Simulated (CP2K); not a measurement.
# YN (F-43m) in CP2K: settings compared, part 3 of 3

CP2K 2026.2.

### Step 5. Band structure, r2SCAN

The input, yn_bands.inp:

```
&GLOBAL
  PROJECT yn_bands
  RUN_TYPE ENERGY_FORCE
  PRINT_LEVEL LOW
&END GLOBAL
&FORCE_EVAL
  METHOD QS
  STRESS_TENSOR ANALYTICAL
  &DFT
    BASIS_SET_FILE_NAME BASIS_MOLOPT_UZH
    POTENTIAL_FILE_NAME POTENTIAL_UZH
    &MGRID
      CUTOFF 675
      REL_CUTOFF 60
      NGRIDS 5
    &END MGRID
    &QS
      METHOD GPW
      EPS_DEFAULT 1.0E-9
    &END QS
    &KPOINTS
      SCHEME MONKHORST-PACK 9 9 9
      GAMMA_CENTERED T
      SYMMETRY T
      SYMMETRY_BACKEND SPGLIB
    &END KPOINTS
    &SCF
      SCF_GUESS ATOMIC
      EPS_SCF 1.0E-6
      MAX_SCF 100
      ADDED_MOS 13
      CHOLESKY OFF
      EPS_EIGVAL 1.0E-7
      &DIAGONALIZATION ON
        ALGORITHM STANDARD
      &END DIAGONALIZATION
      &MIXING ON
        METHOD BROYDEN_MIXING
        ALPHA 0.4
        BETA 1.5
        NBUFFER 8
      &END MIXING
      &SMEAR ON
        METHOD FERMI_DIRAC
        ELECTRONIC_TEMPERATURE 1160.45
      &END SMEAR
    &END SCF
    &XC
      &XC_FUNCTIONAL
        &MGGA_X_R2SCAN
        &END MGGA_X_R2SCAN
        &MGGA_C_R2SCAN
        &END MGGA_C_R2SCAN
      &END XC_FUNCTIONAL
    &END XC
    &PRINT
      &KPOINTS ON
      &END KPOINTS
      &MULLIKEN ON
      &END MULLIKEN
      &MO ON
        ENERGIES T
        OCCUPATION_NUMBERS T
        &EACH
          QS_SCF 0
        &END EACH
        ADD_LAST NUMERIC
      &END MO
      &BAND_STRUCTURE
        FILE_NAME bands.bs
        ADDED_MOS 6
        &KPOINT_SET
          UNITS B_VECTOR
          NPOINTS 6
          SPECIAL_POINT GAMMA 0.00000000 0.00000000 0.00000000
          SPECIAL_POINT X 0.50000000 0.00000000 0.50000000
          SPECIAL_POINT W 0.50000000 0.25000000 0.75000000
          SPECIAL_POINT K 0.37500000 0.37500000 0.75000000
          SPECIAL_POINT GAMMA 0.00000000 0.00000000 0.00000000
          SPECIAL_POINT L 0.50000000 0.50000000 0.50000000
          SPECIAL_POINT U 0.62500000 0.25000000 0.62500000
          SPECIAL_POINT W 0.50000000 0.25000000 0.75000000
          SPECIAL_POINT L 0.50000000 0.50000000 0.50000000
          SPECIAL_POINT K 0.37500000 0.37500000 0.75000000
        &END KPOINT_SET
        &KPOINT_SET
          UNITS B_VECTOR
          NPOINTS 6
          SPECIAL_POINT U 0.62500000 0.25000000 0.62500000
          SPECIAL_POINT X 0.50000000 0.00000000 0.50000000
        &END KPOINT_SET
      &END BAND_STRUCTURE
    &END PRINT
  &END DFT
  &SUBSYS
    &CELL
      A 3.7448276137 0.0000000000 0.0000000000
      B 1.8724138068 3.2431158462 0.0000000000
      C 1.8724138068 1.0810386154 3.0576389427
      PERIODIC XYZ
    &END CELL
    &COORD
      Y   0.0000000000 0.0000000000 0.0000000000
      N   1.8724138068 1.0810386154 0.7644097357
    &END COORD
    &KIND Y
      BASIS_SET TZVP-MOLOPT-SCAN-GTH-q11
      POTENTIAL GTH-SCAN-q11
    &END KIND
    &KIND N
      BASIS_SET TZVP-MOLOPT-SCAN-GTH-q5
      POTENTIAL GTH-SCAN-q5
    &END KIND
    &PRINT
      &ATOMIC_COORDINATES ON
      &END ATOMIC_COORDINATES
      &CELL ON
      &END CELL
    &END PRINT
  &END SUBSYS
  &PRINT
    &FORCES ON
    &END FORCES
    &STRESS_TENSOR ON
    &END STRESS_TENSOR
  &END PRINT
&END FORCE_EVAL
```

Potentials or basis: POTENTIAL_UZH Y GTH-SCAN-q11, N GTH-SCAN-q5; TZVP-MOLOPT-SCAN-GTH basis.

On the command line:

```sh
$ OMP_NUM_THREADS=1 cp2k.psmp -i yn_bands.inp -o yn_bands.out
```

yn_bands.out:

```text

 CP2K| version string:                                       CP2K version 2026.2
 CP2K| Input file name                                              yn_bands.inp

 GLOBAL| Force Environment number                                              1
 GLOBAL| Basis set file name                                    BASIS_MOLOPT_UZH
 GLOBAL| Potential file name                                       POTENTIAL_UZH
 GLOBAL| MM Potential file name                                     MM_POTENTIAL
 GLOBAL| Coordinate file name                                      __STD_INPUT__
 GLOBAL| Method name                                                        CP2K
 GLOBAL| Project name                                                   yn_bands
 GLOBAL| Run type                                                   ENERGY_FORCE
 GLOBAL| FFT library                                                       FFTW3
[... 8 lines left out ...]
 GLOBAL| CPU model name                          Intel(R) Xeon(R) Platinum 8488C

 CELL| Volume [angstrom^3]:                                            37.134749
 CELL| Vector a [angstrom]:       3.745     0.000     0.000   |a| =     3.744828
 CELL| Vector b [angstrom]:       1.872     3.243     0.000   |b| =     3.744828
 CELL| Vector c [angstrom]:       1.872     1.081     3.058   |c| =     3.744828
 CELL| Angle (b,c), alpha [degree]:                                    60.000000
 CELL| Angle (a,c), beta  [degree]:                                    60.000000
 CELL| Angle (a,b), gamma [degree]:                                    60.000000
 CELL| Numerically orthorhombic:                                              NO
 CELL| Periodicity                                                           XYZ

[... 549 lines left out ...]
 KPOINTS| Band Structure Calculation
 KPOINTS| Number of k-point sets                                               2
 KPOINTS| Number of added MOs/bands                                            6
 KPOINTS| Number of k-points in set    1                                      55
 KPOINTS| In units of b-vector [2pi/Bohr]
 KPOINTS| Special point     1       GAMMA     0.000000     0.000000     0.000000
 KPOINTS| Special point     2           X     0.500000     0.000000     0.500000
 KPOINTS| Special point     3           W     0.500000     0.250000     0.750000
 KPOINTS| Special point     4           K     0.375000     0.375000     0.750000
 KPOINTS| Special point     5       GAMMA     0.000000     0.000000     0.000000
 KPOINTS| Special point     6           L     0.500000     0.500000     0.500000
 KPOINTS| Special point     7           U     0.625000     0.250000     0.625000
 KPOINTS| Special point     8           W     0.500000     0.250000     0.750000
 KPOINTS| Special point     9           L     0.500000     0.500000     0.500000
 KPOINTS| Special point    10           K     0.375000     0.375000     0.750000
 KPOINTS| Number of k-points in set    2                                       7
 KPOINTS| In units of b-vector [2pi/Bohr]
 KPOINTS| Special point     1           U     0.625000     0.250000     0.625000
 KPOINTS| Special point     2           X     0.500000     0.000000     0.500000

 ENERGY| Total FORCE_EVAL ( QS ) energy [hartree]            -48.270249808834429

 FORCES| Atomic forces [hartree/bohr]
 FORCES|   Atom     x               y               z               |f|
 FORCES|      1 -2.14617205E-08 -4.74713274E-09  7.40958108E-08   7.72873204E-08
 FORCES|      2  2.27580046E-08 -6.06908360E-08  5.05038106E-08   8.21701846E-08
 FORCES| Sum     1.29628417E-09 -6.54379688E-08  1.24599621E-07
 FORCES| Total atomic force                                       1.40744001E-07

 STRESS| Analytical stress tensor [bar]
 STRESS|                        x                   y                   z
 STRESS|      x       -1.47861540819E+04  -7.57358535671E-02  -4.90058575031E-02
 STRESS|      y       -7.57358535671E-02  -1.47860586833E+04  -3.02028296800E-02
 STRESS|      z       -4.90058575031E-02  -3.02028296800E-02  -1.47860296975E+04
 STRESS| 1/3 Trace                                            -1.47860808209E+04
 STRESS| Determinant                                          -3.23265402834E+12

 STRESS| Eigenvectors and eigenvalues of the analytical stress tensor [bar]
 STRESS|                        1                   2                   3
 STRESS| Eigenvalues  -1.47862138452E+04  -1.47860179856E+04  -1.47860106318E+04
 STRESS|      x           0.833645523045     -0.549918519799     -0.051232445672
 STRESS|      y           0.464937330001      0.748823007421     -0.472331856567
 STRESS|      z           0.298108069463      0.369937461118      0.879930596003
```

bands.bs:

```text
# Set 1: 10 special points, 55 k-points, 27 bands
#  Special point 1          0.00000000     0.00000000     0.00000000  GAMMA
#  Special point 2          0.50000000     0.00000000     0.50000000  X
#  Special point 3          0.50000000     0.25000000     0.75000000  W
#  Special point 4          0.37500000     0.37500000     0.75000000  K
#  Special point 5          0.00000000     0.00000000     0.00000000  GAMMA
#  Special point 6          0.50000000     0.50000000     0.50000000  L
#  Special point 7          0.62500000     0.25000000     0.62500000  U
#  Special point 8          0.50000000     0.25000000     0.75000000  W
#  Special point 9          0.50000000     0.50000000     0.50000000  L
#  Special point 10         0.37500000     0.37500000     0.75000000  K
#  Point 1      Spin 1:     0.00000000     0.00000000     0.00000000       0.01818182
#   Band    Energy [eV]     Occupation
       1   -35.28743780     2.00000000
       2   -14.55526203     2.00000000
       3   -14.55526192     2.00000000
       4   -14.55526187     2.00000000
       5    -6.27234956     2.00000000
       6     4.74249700     2.00000000
[... 19 lines left out ...]
      26    37.51847979     0.00000000
      27    41.67487616     0.00000000
#  Point 2      Spin 1:     0.08333333     0.00000000     0.08333333       0.01818182
[... 1418 lines left out ...]
      26    41.74145425     0.00000000
      27    41.97394289     0.00000000
#  Point 51     Spin 1:     0.45833333     0.45833333     0.58333333       0.01818182
#   Band    Energy [eV]     Occupation
       1   -35.23076512     2.00000000
       2   -15.20891499     2.00000000
       3   -14.69838787     2.00000000
       4   -14.64807920     2.00000000
       5    -5.47146922     2.00000000
```

Results:

| Property | Result |
| --- | --- |
| Free energy | -1313.5003 eV |
| Pressure | -1.5 GPa |
| Band gap on the k mesh | 2.60 eV, indirect (least direct gap 2.67 eV) |
| Band gap along the path | 2.53 eV, indirect (least direct gap 2.55 eV) |
| Mulliken charges | Y +1.43; N -1.43 e |

Levels at the corners of the path, in eV from the valence-band top:
```csv
point,band 5,band 6,band 7,band 8,band 9,band 10,band 11,band 12
Γ,-12.58,-1.57,-1.57,-1.57,2.53,5.92,5.92,9.12
X,-11.59,-2.55,-0.03,-0.03,2.64,5.65,7.51,7.93
W,-11.57,-1.64,-1.00,0.00,2.55,4.91,7.10,8.12
K,-11.60,-1.99,-0.40,-0.34,2.65,5.57,6.26,8.82
Γ,-12.58,-1.57,-1.57,-1.57,2.53,5.92,5.92,9.12
L,-11.84,-1.49,-1.06,-1.06,4.71,6.24,6.24,7.33
U,-11.60,-1.99,-0.40,-0.34,2.65,5.57,6.26,8.82
W,-11.57,-1.64,-1.00,0.00,2.55,4.91,7.10,8.12
L,-11.84,-1.49,-1.06,-1.06,4.71,6.24,6.24,7.33
K,-11.60,-1.99,-0.40,-0.34,2.65,5.57,6.26,8.82
U,-11.60,-1.99,-0.40,-0.34,2.65,5.57,6.26,8.82
X,-11.59,-2.55,-0.03,-0.03,2.64,5.65,7.51,7.93
```

Caveat: Mulliken charges move with the basis; the basis of atomic orbitals isn't converged, which shifts pressures, moduli and gaps.

### Step 6. Overview

| level | potentials or basis | smearing | EPS_DEFAULT | NGRIDS | points a segment of the path (NPOINTS) | bands added on the path | CUTOFF of the grids | gap on the mesh (eV) | pressure (GPa) |
| --- | --- | --- | --- | --- | --- | --- | --- | --- | --- |
| PBE | POTENTIAL_UZH Y GTH-PBE-q11, N GTH-PBE-q5; TZVP-MOLOPT-PBE-GTH basis | fermi-dirac 0.1 eV | 1.0E-10 | 4 | 10 | 2 | 450 Ry | 2.12 | -0.7 |
| LDA | GTH_POTENTIALS Y GTH-PADE-q11, N GTH-PADE-q5; TZVP-MOLOPT-PBE-GTH basis | fermi-dirac 0.01 eV | 1.0E-10 | 4 | 10 | 2 | 450 Ry | 2.04 | -7.4 |
| PBEsol | POTENTIAL_UZH Y GTH-PBE-q11, N GTH-PBE-q5; TZVP-MOLOPT-PBE-GTH basis | fermi-dirac 0.01 eV | 1.0E-10 | 5 | 10 | 2 | 450 Ry | 1.99 | -3.6 |
| r2SCAN | POTENTIAL_UZH Y GTH-SCAN-q11, N GTH-SCAN-q5; TZVP-MOLOPT-SCAN-GTH basis | fermi-dirac 0.1 eV | 1.0E-9 | 5 | 6 | 6 | 675 Ry | 2.60 | -1.5 |

Alike in all rows: task band structure; no spin polarisation; cell as given; k mesh 9 × 9 × 9.

Caveats: the basis of atomic orbitals isn't converged, which shifts pressures, moduli and gaps; the potentials were made for another functional, which shifts forces and pressure (some runs).

Total energies depend on the potentials used, so only differences within one code and one set of settings carry meaning.
